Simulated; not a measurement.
Theory: DFT PBE, scalar-relativistic, plane waves, PAW. All cells share a 420 eV cutoff and Γ-centred k meshes spaced at most about 0.3 Å⁻¹ (about 0.25 or finer for metals, 2π included). No spin polarisation.

All energies are static (0 K, no zero-point motion).

Two relaxed structures of TiTeSe:

A. Space group P4/nmm (No. 129), tetragonal, a = 4.263 Å, c = 7.227 Å. Ti has 4 Se at 2.66 Å, 1 Te at 2.90 Å and 4 Te at 3.23 Å; around Te lie 1 Ti at 2.90 Å, 4 Ti at 3.23 Å, 4 Se at 3.47 Å and 4 Te at 3.48 Å; Se is surrounded by 4 Ti at 2.66 Å, 4 Se at 3.01 Å and 4 Te at 3.47 Å.

B. Space group P3m1 (No. 156), trigonal, a = 3.650 Å, c = 6.941 Å. Ti is surrounded by 3 Se at 2.54 Å and 3 Te at 2.81 Å; Te has 3 Ti at 2.81 Å; Se is surrounded by 3 Ti at 2.54 Å.

Problem. Which would you expect to be lower, and how large is the difference?

Solution. B is lower, by 0.31 eV/atom. A has space group P4/nmm (No. 129), 21.9 Å³/atom and no gap on its mesh; B has Te and Se ordered on cadmium iodide sites, space group P3m1 (No. 156), 26.7 Å³/atom and no gap. Counting Se or Te atoms around Ti (for each partner element, those within 1.25 times its shortest distance or 1.15 times the sum of covalent radii, where it is the nearest in units of that sum or under 1.3), A has Ti 9 and B has Ti 6. Origin: A, invented; B, reached from a Materials Project cell.

No dispersion correction is applied, so the spacing and binding between layers, chains or molecules are poorly described (P3m1), and this can change margins and order among such cells. These runs have no spin–orbit coupling, which can matter for Te. Cells relaxed within their symmetry can be saddle points.
